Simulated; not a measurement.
CaC$_{2}$ under pressure: fit and missing row

CaC$_{2}$, Immm, a = 3.787 Å, b = 4.887 Å, c = 5.356 Å. The structure is a Materials Project entry; whether it is the stable form wasn't checked. The program: PBE, PAW, 420 eV, Γ-centred 10×10×10 mesh on 3 atoms, Gaussian smearing 0.02 eV; no spin polarisation. Cell and atoms are relaxed at each pressure, and no other structure is tried, so the rows at high pressure may lie past a change of phase.

```
V (Å³/atom) P (GPa)
          ?    40.00
     13.229    19.98
     14.464     9.97
     15.321     5.01
     15.992     1.98
     16.521     0.00
     17.143    -1.97
```

Problem. Take V0 = 16.521 Å³/atom, fit the third-order Birch–Murnaghan form to the other rows, and predict the missing volume.

Solution. With the Eulerian strain f = ½[(V0/V)^(2/3) − 1] and y = P/[3f(1 + 2f)^(5/2)], the form is the line y = B0 + 1.5 B0 (B0′ − 4) f. Rows (f, y): 0.07984, 57.6; 0.04635, 57.4; 0.02578, 57.1; 0.01097, 57.0; -0.01217, 57.4. Means f = 0.03015, y = 57.300; Σ(Δf)² = 0.004909, ΣΔfΔy = 0.01892; the slope is their ratio. y = 57.18 + 3.854 f GPa, so B0 = 57.2 GPa and B0′ = 4 + 2 × (3.854)/(3 × 57.18) = 4.04. P = 40.00 GPa is met at f = 0.12981 (y = 57.68), so V = V0 (1 + 2f)^(−3/2) = 11.686 Å³/atom. The run gave 11.671 Å³/atom, so the fit is 0.015 Å³/atom too high, 0.27 % of the span of the series, against an rms of 0.003 Å³/atom on the fitted rows. The row lies outside the fitted range. A fourth-order term fitted to the same rows gives P = 41.14 GPa at this row's volume (the line 40.26, the run 40.00), no gain.

Run times: 14 of the runs behind this (inputs of 3 atoms) took 6.7 to 35 s of wall time each (median 15 s), on one thread (processor not recorded). Of these: PBE cell relaxation, 25 s. The program was a development build.
